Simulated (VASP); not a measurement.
# Os: self-consistent run

Os, I4/mmm (no. 139), 1 atom in the cell. PBE; PAW potentials Os (PBE set).

What the run is for: all.

## Input

INCAR:
```
SYSTEM = Os
GGA = PE ; ISMEAR = 1
SIGMA = 0.05 ; LWAVE = .False.
LCHARG = .False. ; ISIF = 2
PREC = Accurate ; LASPH = .True.
LREAL = .False. ; ALGO = Normal
EDIFF = 1E-8 ; NELM = 120
GGA_COMPAT = .False. ; ENCUT = 600
NBANDS = 22 ; ADDGRID = .False.
```

KPOINTS:
```
Automatic mesh
0
Gamma
  23 23 23
  0 0 0
```

POSCAR:
```
Os
1.0
    0.0000000000      1.9450000000      1.9741750000
    1.9450000000      0.0000000000      1.9741750000
    1.9450000000      1.9450000000      0.0000000000
Os
1
Direct
    0.0000000000      0.0000000000      0.0000000000
```

Commands:
```
cat potpaw_PBE.64/Os/POTCAR > POTCAR
mpirun -np 1 vasp_std > vasp.out
```

## Result

- Pressure (GPa): -14.81
- Gap on the mesh (eV): 0.000
- Fermi level (eV): 8.443

VASP 6.6.1 took 156 s on 1 core (Intel Xeon 6975P-C (Granite Rapids)), a shared host.
